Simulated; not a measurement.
## Relaxing ZrH2

All numbers below come from an electronic-structure code, DFT r2SCAN, scalar-relativistic, plane waves, PAW. (500 eV cutoff, 10×10×8 k-mesh, Gaussian smearing of 0.10 eV, no spin polarisation)

What was changed: biaxial strain in the a-b plane, c and atoms relaxed: +2.0 %.

Command:

```bash
dft run input.yaml --threads 1 --pin off --max-ram 1331MiB --backend cpu --events-out ev --progress --plain --runs-dir out
```

Input:

```yaml
crystal:
  lattice:
    - [3.5922106791, 0.0, 0.0]
    - [0.0, 3.5922106791, 0.0]
    - [0.0, 0.0, 4.3766489974]
  atoms:
    - { symbol: Zr, position: [0.0, 0.0, 0.0] }
    - { symbol: Zr, position: [0.5, 0.5, 0.5] }
    - { symbol: H, position: [0.0, 0.5, 0.25] }
    - { symbol: H, position: [0.5, 0.0, 0.25] }
    - { symbol: H, position: [0.5, 0.0, 0.75] }
    - { symbol: H, position: [0.0, 0.5, 0.75] }
basis:
  ecutwfc: 500
kpoints:
  mp_grid: { grid: [10, 10, 8] }
hamiltonian:
  xc: r2scan
scf:
  occupations: { method: gaussian, width: 0.1 }
output:
  forces: true
  stress: true
  eigenvalues: true
relax:
  adjacent_minimum: "off"
  f_tol: 0.008
  max_steps: 40
  cell: { stress_tol: 0.015, fix: [a, b, gamma] }
```

F is the free energy. Steps run on the plane waves of an earlier cell, but the last one, and at times one on the way, on a freshly chosen basis, so a repeated geometry can differ a little in energy. The held parts of the cell keep their stress, so P needn't end at zero.

Steps:

```
step F − F(1) (eV) largest force component (eV/Å) V (Å³/atom) P (GPa)
   1         0.0000                           0.000        9.413    -4.07
   2         0.0076                           0.000        9.101    -0.16
   3        -0.0050                           0.000        9.302    -2.74
   4        -0.0050                           0.000        9.294    -2.64
   5        -0.0046                           0.000        9.294    -2.64
```

Relaxed structure:

```
CELL_PARAMETERS angstrom
3.59221 0.00000 0.00000
0.00000 3.59221 0.00000
0.00000 0.00000 4.32143
ATOMIC_POSITIONS crystal
Zr 0.00000 0.00000 0.00000
Zr 0.50000 0.50000 0.50000
H 0.00000 0.50000 0.25000
H 0.50000 0.00000 0.25000
H 0.50000 0.00000 0.75000
H 0.00000 0.50000 0.75000
```

The structure is tetragonal, space group I4/mmm (No. 139). The conventional cell has a = 3.592 Å, b = 3.592 Å, c = 4.321 Å, α = 90.00°, β = 90.00°, γ = 90.00°. Zr (site symmetry 4/mmm) has 8 H at 2.10 Å as nearest neighbours. H (site symmetry -4m2) has 4 Zr at 2.10 Å and 2 H at 2.16 Å as nearest neighbours.

The run converged. The run took roughly 29 core-seconds.